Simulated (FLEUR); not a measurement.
# BiTeBr (P3m1) in FLEUR: further runs, part 2 of 2

FLEUR MaX-R8.1 (later development tree). The steps go on from the part before.

## (10) Band structure, r2SCAN

Changes to inp.xml since step 8:

```diff
@@ -7,5 +7,8 @@
       <cutoffs Kmax="4.1" Gmax="12.7" GmaxXC="12.7" numbands="0"/>
-      <scfLoop itmax="60" minDistance="0.00001" maxIterBroyd="15" imix="Anderson" alpha="0.05" precondParam="0.0" spinf="2.0" sdNocoIR="T"/>
-      <coreElectrons ctail="T" frcor="F" kcrel="0" coretail_lmax="0"/>
-      <xcFunctional name="PBEs" relativisticCorrections="F"/>
+      <scfLoop itmax="80" minDistance="0.0001" maxIterBroyd="30" imix="Anderson" alpha="0.05" precondParam="0.0" spinf="2.0" sdNocoIR="T"/>
+      <coreElectrons ctail="F" frcor="F" kcrel="0" coretail_lmax="0"/>
+      <xcFunctional name="LibXC" relativisticCorrections="F">
+         <LibXCName exchange="mgga_x_r2scan" correlation="mgga_c_r2scan"/>
+         <AuxGGA exchange="117" correlation="130"/>
+      </xcFunctional>
       <magnetism jspins="1"/>
@@ -13,3 +16,3 @@
       <expertModes spex="0" secvar="F"/>
-      <geometryOptimization l_f="F" forcealpha="1.0" forcemix="BFGS" epsdisp="0.0005" epsforce="0.0002"/>
+      <geometryOptimization l_f="F" forcealpha="1.0" forcemix="BFGS" epsdisp="0.00001" epsforce="0.00001"/>
       <ldaU l_linMix="F" mixParam="0.05" spinf="1.0"/>
@@ -24,3 +27,3 @@
       <xi:include xmlns:xi="http://www.w3.org/2001/XInclude" href="sym.xml"> </xi:include>
-      <bulkLattice scale="1.0196128224">
+      <bulkLattice scale="1.0">
          <bravaisMatrix>
@@ -50,3 +53,3 @@
       <species name="Tellurium (Te)" element="Te" atomicNumber="52">
-         <mtSphere radius="2.44" gridPoints="829" logIncrement="0.016"/>
+         <mtSphere radius="2.51" gridPoints="829" logIncrement="0.016"/>
          <atomicCutoffs lmax="10" lnonsphr="10"/>
@@ -67,3 +70,3 @@
       <species name="Bromine (Br)" element="Br" atomicNumber="35">
-         <mtSphere radius="2.61" gridPoints="879" logIncrement="0.014"/>
+         <mtSphere radius="2.66" gridPoints="879" logIncrement="0.014"/>
          <atomicCutoffs lmax="10" lnonsphr="10"/>
```

File crystal.txt:

```
BiTeBr
&input cartesian=F /
4.3096251506  0.0000000000  0.0000000000
-2.1548125753  3.7322448612  0.0000000000
0.0000000000  0.0000000000  6.8077732200
1.8897261246
1.0 1.0 1.0

3
83 0.0000000000  0.0000000000  0.0061479500
52 0.3333333333  0.6666666667  0.2609319900
35 0.6666666667  0.3333333333  0.7329200600

&kpt div1=7 div2=7 div3=4 gamma=T /
```

File inp.xml (bands):

```
<?xml version="1.0" encoding="UTF-8" standalone="no"?>
<fleurInput fleurInputVersion="0.39">
   <comment>
      BiTeBr                                                                                              
   </comment>
   <calculationSetup>
      <cutoffs Kmax="4.1" Gmax="12.7" GmaxXC="12.7" numbands="0"/>
      <scfLoop itmax="80" minDistance="0.0001" maxIterBroyd="30" imix="Anderson" alpha="0.05" precondParam="0.0" spinf="2.0" sdNocoIR="T"/>
      <coreElectrons ctail="F" frcor="F" kcrel="0" coretail_lmax="0"/>
      <xcFunctional name="LibXC" relativisticCorrections="F">
         <LibXCName exchange="mgga_x_r2scan" correlation="mgga_c_r2scan"/>
         <AuxGGA exchange="117" correlation="130"/>
      </xcFunctional>
      <magnetism jspins="1"/>
      <soc l_soc="F" theta="0.0" phi="0.0" spav="F"/>
      <expertModes spex="0" secvar="F"/>
      <geometryOptimization l_f="F" forcealpha="1.0" forcemix="BFGS" epsdisp="0.00001" epsforce="0.00001"/>
      <ldaU l_linMix="F" mixParam="0.05" spinf="1.0"/>
   </calculationSetup>
   <cell>
      <bzIntegration valenceElectrons="60.0" mode="hist" fermiSmearingEnergy="0.00183747">
         <kPointListSelection listName="path-1"/>
         <!-- k-points included here -->
         <xi:include xmlns:xi="http://www.w3.org/2001/XInclude" href="kpts.xml"> </xi:include>
      </bzIntegration>
[... 55 lines left out ...]
         <lo type="SCLO" l="2" n="3" eDeriv="1"/>
         <lo type="SCLO" l="0" n="4" eDeriv="2"/>
         <lo type="SCLO" l="1" n="4" eDeriv="2"/>
         <lo type="SCLO" l="3" n="4" eDeriv="2"/>
      </species>
   </atomSpecies>
   <atomGroups>
      <atomGroup species="Bismuth (Bi)">
         <relPos label="                   1">.0000000000 .0000000000 .0061479500</relPos>
         <force calculate="T" relaxXYZ="TTT"/>
      </atomGroup>
      <atomGroup species="Tellurium (Te)">
         <relPos label="                   2">1.000/3.000 -1.000/3.000 .2609319900</relPos>
         <force calculate="T" relaxXYZ="TTT"/>
      </atomGroup>
      <atomGroup species="Bromine (Br)">
         <relPos label="                   3">-1.000/3.000 1.000/3.000 -.2670799400</relPos>
         <force calculate="T" relaxXYZ="TTT"/>
      </atomGroup>
   </atomGroups>
   <output dos="F" band="T" slice="F">
      <checks vchk="F" cdinf="F"/>
      <bandDOS minEnergy="-.5*Htr" maxEnergy="0.5*Htr" sigma="0.015" storeEVData="T"/>
      <vacuumDOS vacdos="F" integ="F" star="F" nstars="0" locx1="0.0" locy1="0.0" locx2="0.0" locy2="0.0" nstm="0" tworkf="0.0"/>
      <unfoldingBand unfoldBand="F" supercellX="1" supercellY="1" supercellZ="1"/>
      <plotting iplot="0" polar="F">
         <plot TwoD="T" vec1="  1.0  0.0  0.0" vec2="  0.0  1.0  0.0" vec3="  0.0  0.0  1.0" zero="  0.0  0.0  0.0" file="plot"/>
      </plotting>
      <chargeDensitySlicing numkpt="0" minEigenval="0.0" maxEigenval="0.0" nnne="0" pallst="F"/>
      <specialOutput eonly="F"/>
      <moessbauerParams electricFieldGradient="T" isomerShift="T" coreHyperfine="T" valenceHyperfine="T"/>
      <magneticCircularDichroism mcd="F" energyLo="-10.0" energyUp="0.0"/>
   </output>
  <!-- We include the file relax.xml here to enable relaxations (see documentation) -->
  <xi:include xmlns:xi="http://www.w3.org/2001/XInclude" href="relax.xml"> <xi:fallback/> </xi:include>
</fleurInput>
```

Potentials or basis: all-electron, FLAPW.

The run is started by

```
$ inpgen -f crystal.txt -profile fastHighL
$ # inp.xml edited to the form shown
$ mpirun -n 4 fleur_MPI -pe_per_kpt 1
$ mpirun -n 4 fleur_MPI -pe_per_kpt 1   # second run, on inp.xml (bands)
```

Output:

```text
Welcome to FLEUR        (www.flapw.de)
      MaX-Release 8.1          (www.max-centre.eu)

 func_ids         498         497         498         497
 func_ids         498         497         498         497
 func_ids         498         497         498         497
 MetaGGA potential functional detected - V_tau will be computed
 Auxiliary Potential for radial basis: exchange=         117  correlation=         130
 func_ids         498         497         498         497
 MetaGGA potential functional detected - V_tau will be computed
 Auxiliary Potential for radial basis: exchange=         117  correlation=         130
 MetaGGA potential functional detected - V_tau will be computed
 Auxiliary Potential for radial basis: exchange=         117  correlation=         130
The functional 'Re-regularized SCAN exchange by Furness et al' is an exchange functional, it belongs to the 'MGGA' family and is defined in the reference(s):
[1] J. W. Furness, A. D. Kaplan, J. Ning, J. P. Perdew, and J. Sun.,  J. Phys. Chem. Lett. 11, 8208-8215 (2020)
[2] J. W. Furness, A. D. Kaplan, J. Ning, J. P. Perdew, and J. Sun.,  J. Phys. Chem. Lett. 11, 9248-9248 (2020)
The functional 'Re-regularized SCAN correlation by Furness et al' is a correlation functional, it belongs to the 'MGGA' family and is defined in the reference(s):
[1] J. W. Furness, A. D. Kaplan, J. Ning, J. P. Perdew, and J. Sun.,  J. Phys. Chem. Lett. 11, 8208-8215 (2020)
[2] J. W. Furness, A. D. Kaplan, J. Ning, J. P. Perdew, and J. Sun.,  J. Phys. Chem. Lett. 11, 9248-9248 (2020)
[... 10 lines left out ...]
 Using same functional for VXC and EXC
The functional 'Re-regularized SCAN correlation by Furness et al' is a correlation functional, it belongs to the 'MGGA' family and is defined in the reference(s):
[1] J. W. Furness, A. D. Kaplan, J. Ning, J. P. Perdew, and J. Sun.,  J. Phys. Chem. Lett. 11, 8208-8215 (2020)
[2] J. W. Furness, A. D. Kaplan, J. Ning, J. P. Perdew, and J. Sun.,  J. Phys. Chem. Lett. 11, 9248-9248 (2020)
 Using same functional for VXC and EXC
 MetaGGA potential functional detected - V_tau will be computed
 Auxiliary Potential for radial basis: exchange=         117  correlation=         130
The functional 'Re-regularized SCAN exchange by Furness et al' is an exchange functional, it belongs to the 'MGGA' family and is defined in the reference(s):
[1] J. W. Furness, A. D. Kaplan, J. Ning, J. P. Perdew, and J. Sun.,  J. Phys. Chem. Lett. 11, 8208-8215 (2020)
[2] J. W. Furness, A. D. Kaplan, J. Ning, J. P. Perdew, and J. Sun.,  J. Phys. Chem. Lett. 11, 9248-9248 (2020)
The functional 'Re-regularized SCAN correlation by Furness et al' is a correlation functional, it belongs to the 'MGGA' family and is defined in the reference(s):
[1] J. W. Furness, A. D. Kaplan, J. Ning, J. P. Perdew, and J. Sun.,  J. Phys. Chem. Lett. 11, 8208-8215 (2020)
[2] J. W. Furness, A. D. Kaplan, J. Ning, J. P. Perdew, and J. Sun.,  J. Phys. Chem. Lett. 11, 9248-9248 (2020)
 Using same functional for VXC and EXC

 ========== k-point set info ==========
 Selected k-point list: default-1
 k-point list type: mesh
 7 x 7 x 4
 Number of k points: 28

 ------------Calculation Setup---------------------------
 Number of MPI-tasks      :            4
 Number of PE/node        :            4
 Number of OMP-threads    :            1
 Using exactly            1  PE per kpt
 Using exactly            1  PE per kpt
 Using exactly            1  PE per kpt
 Using exactly            1  PE per kpt
 k-points in parallel     :            4
 pe's per k-point         :            1
 No of k-point loops      :            7
 Eigenvalue solver        :       lapack
 Number of basis functions:         1006
 Approximate size of matrices (H+S) per k-point:         0.030 GB
 --------------------------------------------------------
The functional 'Hammer, Hansen, and Norskov' is an exchange functional, it belongs to the 'GGA' family and is defined in the reference(s):
[1] B. Hammer, L. B. Hansen, and J. K. Nørskov.,  Phys. Rev. B 59, 7413 (1999)
The functional 'Perdew, Burke & Ernzerhof' is a correlation functional, it belongs to the 'GGA' family and is defined in the reference(s):
[1] J. P. Perdew, K. Burke, and M. Ernzerhof.,  Phys. Rev. Lett. 77, 3865 (1996)
[2] J. P. Perdew, K. Burke, and M. Ernzerhof.,  Phys. Rev. Lett. 78, 1396 (1997)
 Using same functional for VXC and EXC
 Using auxiliary GGA potential for the first iteration of MetaGGA calculation.
The functional 'Hammer, Hansen, and Norskov' is an exchange functional, it belongs to the 'GGA' family and is defined in the reference(s):
[1] B. Hammer, L. B. Hansen, and J. K. Nørskov.,  Phys. Rev. B 59, 7413 (1999)
The functional 'Perdew, Burke & Ernzerhof' is a correlation functional, it belongs to the 'GGA' family and is defined in the reference(s):
[1] J. P. Perdew, K. Burke, and M. Ernzerhof.,  Phys. Rev. Lett. 77, 3865 (1996)
[2] J. P. Perdew, K. Burke, and M. Ernzerhof.,  Phys. Rev. Lett. 78, 1396 (1997)
 Using same functional for VXC and EXC
 Using auxiliary GGA potential for the first iteration of MetaGGA calculation.
The functional 'Hammer, Hansen, and Norskov' is an exchange functional, it belongs to the 'GGA' family and is defined in the reference(s):
[1] B. Hammer, L. B. Hansen, and J. K. Nørskov.,  Phys. Rev. B 59, 7413 (1999)
The functional 'Perdew, Burke & Ernzerhof' is a correlation functional, it belongs to the 'GGA' family and is defined in the reference(s):
[1] J. P. Perdew, K. Burke, and M. Ernzerhof.,  Phys. Rev. Lett. 77, 3865 (1996)
[2] J. P. Perdew, K. Burke, and M. Ernzerhof.,  Phys. Rev. Lett. 78, 1396 (1997)
 Using same functional for VXC and EXC
 Using auxiliary GGA potential for the first iteration of MetaGGA calculation.
The functional 'Hammer, Hansen, and Norskov' is an exchange functional, it belongs to the 'GGA' family and is defined in the reference(s):
[1] B. Hammer, L. B. Hansen, and J. K. Nørskov.,  Phys. Rev. B 59, 7413 (1999)
The functional 'Perdew, Burke & Ernzerhof' is a correlation functional, it belongs to the 'GGA' family and is defined in the reference(s):
[1] J. P. Perdew, K. Burke, and M. Ernzerhof.,  Phys. Rev. Lett. 77, 3865 (1996)
[2] J. P. Perdew, K. Burke, and M. Ernzerhof.,  Phys. Rev. Lett. 78, 1396 (1997)
 Using same functional for VXC and EXC
 Using auxiliary GGA potential for the first iteration of MetaGGA calculation.
 Reset of history
 Reset of history
 Iteration:     1   Distance:      33.66207099 me/bohr^3
The functional 'Hammer, Hansen, and Norskov' is an exchange functional, it belongs to the 'GGA' family and is defined in the reference(s):
[1] B. Hammer, L. B. Hansen, and J. K. Nørskov.,  Phys. Rev. B 59, 7413 (1999)
The functional 'Perdew, Burke & Ernzerhof' is a correlation functional, it belongs to the 'GGA' family and is defined in the reference(s):
[1] J. P. Perdew, K. Burke, and M. Ernzerhof.,  Phys. Rev. Lett. 77, 3865 (1996)
[2] J. P. Perdew, K. Burke, and M. Ernzerhof.,  Phys. Rev. Lett. 78, 1396 (1997)
 Using same functional for VXC and EXC
The functional 'Hammer, Hansen, and Norskov' is an exchange functional, it belongs to the 'GGA' family and is defined in the reference(s):
[1] B. Hammer, L. B. Hansen, and J. K. Nørskov.,  Phys. Rev. B 59, 7413 (1999)
The functional 'Perdew, Burke & Ernzerhof' is a correlation functional, it belongs to the 'GGA' family and is defined in the reference(s):
[1] J. P. Perdew, K. Burke, and M. Ernzerhof.,  Phys. Rev. Lett. 77, 3865 (1996)
[2] J. P. Perdew, K. Burke, and M. Ernzerhof.,  Phys. Rev. Lett. 78, 1396 (1997)
 Using same functional for VXC and EXC
The functional 'Hammer, Hansen, and Norskov' is an exchange functional, it belongs to the 'GGA' family and is defined in the reference(s):
[1] B. Hammer, L. B. Hansen, and J. K. Nørskov.,  Phys. Rev. B 59, 7413 (1999)
The functional 'Perdew, Burke & Ernzerhof' is a correlation functional, it belongs to the 'GGA' family and is defined in the reference(s):
[1] J. P. Perdew, K. Burke, and M. Ernzerhof.,  Phys. Rev. Lett. 77, 3865 (1996)
[... 470 lines left out ...]
 Using same functional for VXC and EXC
The functional 'Hammer, Hansen, and Norskov' is an exchange functional, it belongs to the 'GGA' family and is defined in the reference(s):
[1] B. Hammer, L. B. Hansen, and J. K. Nørskov.,  Phys. Rev. B 59, 7413 (1999)
The functional 'Perdew, Burke & Ernzerhof' is a correlation functional, it belongs to the 'GGA' family and is defined in the reference(s):
[1] J. P. Perdew, K. Burke, and M. Ernzerhof.,  Phys. Rev. Lett. 77, 3865 (1996)
[2] J. P. Perdew, K. Burke, and M. Ernzerhof.,  Phys. Rev. Lett. 78, 1396 (1997)
 Using same functional for VXC and EXC
The functional 'Hammer, Hansen, and Norskov' is an exchange functional, it belongs to the 'GGA' family and is defined in the reference(s):
[1] B. Hammer, L. B. Hansen, and J. K. Nørskov.,  Phys. Rev. B 59, 7413 (1999)
The functional 'Perdew, Burke & Ernzerhof' is a correlation functional, it belongs to the 'GGA' family and is defined in the reference(s):
[1] J. P. Perdew, K. Burke, and M. Ernzerhof.,  Phys. Rev. Lett. 77, 3865 (1996)
[2] J. P. Perdew, K. Burke, and M. Ernzerhof.,  Phys. Rev. Lett. 78, 1396 (1997)
 Using same functional for VXC and EXC
 Iteration:    21   Distance:       0.00006765 me/bohr^3

 ********************************************************************
 Run finished successfully
 Stop message:
   all done
 ********************************************************************
```

Wall time 6.3 min (4 MPI ranks of Intel Xeon at 2.50GHz (Skylake/Cascade Lake), shared host).

What came out:

```
Free energy                                           : -843081.3114 eV
Band gap on the k mesh                                : 1.58 eV, direct
Band gap along the path                               : 1.54 eV, indirect (least direct gap 1.58 eV)
Valence electrons inside the program's atomic spheres : Bi 18.67; Te 19.66; Br 16.10 (radii Bi 2.66, Te 2.51, Br 2.66 bohr)
```

Levels at the corners of the path, in eV from the valence-band top:
```csv
point,band 27,band 28,band 29,band 30,band 31,band 32,band 33,band 34
Γ,-1.88,-0.75,-0.64,-0.64,1.88,2.60,2.60,6.89
M,-2.83,-2.00,-1.03,-0.65,2.29,3.30,4.28,5.24
K,-3.21,-2.13,-1.74,-1.07,3.55,4.22,4.32,6.86
Γ,-1.88,-0.75,-0.64,-0.64,1.88,2.60,2.60,6.89
A,-1.90,-0.55,-0.55,-0.04,1.54,2.43,2.43,6.76
L,-2.64,-1.53,-1.33,-1.16,2.86,3.19,3.71,6.02
H,-3.53,-1.33,-0.91,-0.50,2.55,3.49,3.80,7.47
A,-1.90,-0.55,-0.55,-0.04,1.54,2.43,2.43,6.76
L,-2.64,-1.53,-1.33,-1.16,2.86,3.19,3.71,6.02
M,-2.83,-2.00,-1.03,-0.65,2.29,3.30,4.28,5.24
K,-3.21,-2.13,-1.74,-1.07,3.55,4.22,4.32,6.86
H,-3.53,-1.33,-0.91,-0.50,2.55,3.49,3.80,7.47
```

Core levels (eV from the Fermi level):
```csv
atom,levels
1 Bi,"1s1/2 -90522.7, 2s1/2 -16246.4, 2p1/2 -15605.5, 2p3/2 -13285.4, 3s1/2 -3918.1, 3p1/2 -3629.3, 3p3/2 -3109.8, 4s1/2 -896.2, 3d3/2 -2638.2, 3d5/2 -2528.1, 4p1/2 -770.7, 4p3/2 -642.7, 5s1/2 -152.9, 4d3/2 -439.1, 4d5/2 -415.2, 4f5/2 -151.0, 4f7/2 -145.5"
2 Te,"1s1/2 -31603.3, 2s1/2 -4840.0, 2p1/2 -4533.7, 2p3/2 -4259.2, 3s1/2 -958.6, 3p1/2 -832.8, 3p3/2 -781.6, 4s1/2 -158.3, 3d3/2 -560.0, 3d5/2 -549.3"
3 Br,"1s1/2 -13307.4, 2s1/2 -1725.2, 2p1/2 -1552.5, 2p3/2 -1505.0, 3s1/2 -230.9, 3p1/2 -170.8, 3p3/2 -164.0"
```

Caveat: the meta-GGA is that of a development version, with a GGA for the radial functions and cores and without core tails; spin-orbit coupling is left out, which as a rule narrows the gap of such compounds by several tenths of an eV.

## (11) How close it comes

Step 10. Measured gap of BiTeBr: 0.6 eV (optical; quoted in “Strongly spin-orbit coupled two-dimensional electron gas emerging near the surface of polar semiconductors”, 2012, arxiv:1212.1552). This calculation gives 1.54 eV (+0.94 eV). Spin-orbit coupling on Bi, Br, Te is left out. The value is that of r2SCAN, without temperature or zero-point motion. The cell is a database's relaxed one, not the measured one, which moves gaps too.
